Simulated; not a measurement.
Calculated with an electronic-structure code: YSi2Os2, relaxation

Input:

```yaml
crystal:
  lattice:
    - [0.0, 4.112705, 0.0]
    - [4.112705, 0.0, 0.0]
    - [2.056352, 2.056352, -4.818808]
  atoms:
    - { symbol: "Y", position: [0.0, 0.0, 0.0] }
    - { symbol: Os, position: [0.75, 0.25, 0.5] }
    - { symbol: Os, position: [0.25, 0.75, 0.5] }
    - { symbol: Si, position: [0.375, 0.375, 0.25] }
    - { symbol: Si, position: [0.625, 0.625, 0.75] }
kpoints:
  mp_grid: { grid: [5, 5, 5], shift: [0, 0, 0] }
magnetization:
  noncollinear: true
  spin_orbit: true
scf:
  occupations: { method: fermi_dirac, width: 0.0389 }
  lower_state_search: "off"
hamiltonian:
  pseudopotentials: { kind: paw_fr }
  xc: pbe
  hubbard:
    projectors: all-electron-ortho-atomic
    sites: [{ species: Os, l: d, u_eff: 7.04 }]
basis:
  ecutwfc: 420
  fft_grid_basis: typed
relax:
  max_steps: 80
  f_tol: 0.03
output:
  forces: true
  stress: true
  eigenvalues: true
  bader: true
  populations: true
  elf: true
  write_potential: true
  volumetric_format: npy
  dos:
    e_range: [-12, 8]
    de: 0.05
    projected: { site_lists: { Os: [Os], Si: [Si], "Y": ["Y"] } }
    method: { smearing: { sigma: 0.1, scheme: gaussian } }
checkpoint:
  read: saved_state
```

Launch command:

```bash
dft run input.yaml --threads 2 --pin off --max-ram 2560MiB --backend cpu --events-out ev --progress --plain --runs-dir out
```

Origin of the cell: a database entry, scaled a little.

The saved state is a converged single point of the same cell.

Steps:

```csv
step,ΔF (meV/atom),max force component (eV/Å),SCF iterations,step was
1,0.0,0.937,7,accepted
2,-7.7,0.346,4,accepted
3,-9.0,0.014,4,accepted
4,-9.0,0.014,3,accepted
```

Before:

Space group I4/mmm (No. 139); the run's cell has a = 4.113 Å, b = 4.113 Å, c = 5.628 Å, α = 68.57°, β = 68.57°, γ = 90.00°. Shortest distances: Os–Si 2.38 Å, Si–Si 2.41 Å, Os–Os 2.91 Å, Si–Y 3.15 Å, Os–Y 3.17 Å.

The relaxed structure.

Space group I4/mmm (No. 139); the run's cell has a = 4.113 Å, b = 4.113 Å, c = 5.628 Å, α = 68.57°, β = 68.57°, γ = 90.00°. Shortest distances: Os–Si 2.36 Å, Si–Si 2.51 Å, Os–Os 2.91 Å, Si–Y 3.17 Å, Os–Y 3.17 Å.

```xyz
5
Lattice="0.0000 4.1127 0.0000 4.1127 0.0000 0.0000 2.0564 2.0564 -4.8188" Properties=species:S:1:pos:R:3 pbc="T T T"
Y     0.0000    0.0000    0.0000
Os    2.0564    4.1127   -2.4094
Os    4.1127    2.0564   -2.4094
Si    2.0564    2.0564   -1.2538
Si    4.1127    4.1127   -3.5650
```

| Item | Value |
| --- | --- |
| Free energy lowered by | 9.0 meV/atom |
| Final pressure | 6.85 GPa |
| Relaxation steps listed | 4 |

Caveats: no moments, though an odd count or open d shells may carry them; the SCF threshold is looser than advised for a stress; the k mesh is coarse if the cell is a metal; the relaxation held the start's symmetry, so the end may be a saddle point.

It ran for 98 s on 2 threads of Arm Neoverse V1, with other jobs on the host, peak memory 0.85 GiB, from a saved density.
